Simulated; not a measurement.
Input for the program (plane-wave DFT), TiRh:

```yaml
crystal:
  lattice:
    - [3.115202, 0.0, 0.0]
    - [0.0, 3.115202, 0.0]
    - [0.0, 0.0, 3.115202]
  atoms:
    - { symbol: Ti, position: [0.5, 0.5, 0.5] }
    - { symbol: Rh, position: [0.0, 0.0, 0.0] }
basis:
  ecutwfc: 420
  ecutrho_ratio: 10
kpoints:
  mp_grid: { grid: [2, 5, 1] }
hamiltonian:
  xc: pbe
scf:
  occupations: { method: tetrahedron }
  mixing: { algorithm: anderson, ndim: 20 }
  initial_density: { chi_scale: 0, normalization: atom }
  max_iter: 56
output:
  forces: true
  stress: true
  eigenvalues: true
```

Command:

```bash
dft run input.yaml --threads 1 --pin off --max-ram 1331MiB --backend cpu --events-out ev --progress --plain --runs-dir out
```

From the log (HF is the Harris–Foulkes energy, dr2 the density residual in eV):

```text
Warning: output.forces, output.stress, relax.cell or npt_langevin: where a Kohn–Sham band that disperses or a degenerate level is filled in part under the method tetrahedron, the forces or the stress that this run publishes need not agree with its energy (scf.occupations.method in the input reference, under Limitations); prefer a smearing scheme for the forces or the stress
Warning: crystal.symmetry: narrowed to the stabiliser of the k-point mesh — unitary ops 48 → 8; excluded 40 operations that carry a point of the 2×5×1 mesh (shift [0, 0, 0]) off the mesh (the run samples exactly the mesh kpoints.mp_grid names, as under crystal.symmetry.detect: false, and its converged state has the mesh's symmetry, not the crystal's …
band count auto-derived: 20 (N_el = 29.0; filled up to band 15; 19 by the electrons, moments and atoms)
Pseudopotential: Ti, paw, valence charge 12, recommended cutoff 420 eV (normal)
Pseudopotential: Rh, paw, valence charge 17, recommended cutoff 420 eV (normal)
Crystal: 2 atoms, lattice volume = 30.231 Å³
Basis set: ecut = 420 eV, 619 PW (Γ), exchange–correlation on 72×72×72 points (8 copies of the dense FFT grid, shifted against one another)
Bands: 20, of which v1, the nominal top of the filled ones, is band 15 counted from 1 (14 counted from 0)
Symmetry: 8 space group operations
k-points: 6 of 10
Initial density: superposition of atomic densities
SCF iter   1: HF=-8905.521594 eV  Δρ=1.17e-1  dr2=3.58e0
SCF iter   2: HF=-8904.836611 eV  Δρ=4.86e-2  dr2=7.78e-1  κ⁻¹=1.0e0(r=1)
SCF iter   3: HF=-8904.956213 eV  Δρ=6.19e-2  dr2=1.73e0  κ⁻¹=3.8e-1(r=2)
SCF iter   4: HF=-8904.722644 eV  Δρ=1.19e-2  dr2=3.35e-2  κ⁻¹=5.4e-3(r=3)
   ...
SCF iter   7: HF=-8904.723642 eV  Δρ=1.75e-4  dr2=5.29e-6  κ⁻¹=6.6e-7(r=6)
SCF iter   8: HF=-8904.723651 eV  Δρ=3.87e-5  dr2=1.20e-7  κ⁻¹=1.4e-8(r=7)
SCF iter   9: F=-8904.723653 eV  HF=-8904.723653 eV  Δρ=1.08e-5  dr2=3.55e-8
SCF 1 converged in 9 iterations: F = -8904.723653 eV  dr2 = 3.55e-8
SCF converged after 9 iterations
Stability not checked: this state was not tested for a lower state beside it, because cold or Methfessel-Paxton smearing, or corrected tetrahedra, fill the levels in a way that the test cannot read (fill_not_monotonic; see scf.lower_state_search)
Free energy (F): -8904.723653 eV
E sigma→0 (E₀):  -8904.723653 eV
Entropy (-TS):   -0.096246 eV (-48.123 meV/atom)
Fermi energy:    18.187942 eV
--- Forces (eV/Å), atoms counted from 1 ---
  atom   1  Ti    -0.00000000     0.00000000     0.00000000
  atom   2  Rh     0.00000000     0.00000000     0.00000000
--- Stress (GPa, compression-positive) ---
       -2.273689       0.000000       0.000000
        0.000000     -12.351289       0.000000
        0.000000       0.000000       9.425704
  P = ⅓ Tr σ = -1.7331 GPa (-17.331 kbar)
```

These settings were drawn at random to show what each does; none of the numbers is a converged property of the crystal.

Time and hardware: of two timed runs behind this (PBE single point; inputs of 2 atoms), the shorter took 2.1 s of wall time and the longer 2.9 s, on one thread (processor not recorded). The program was a development build.
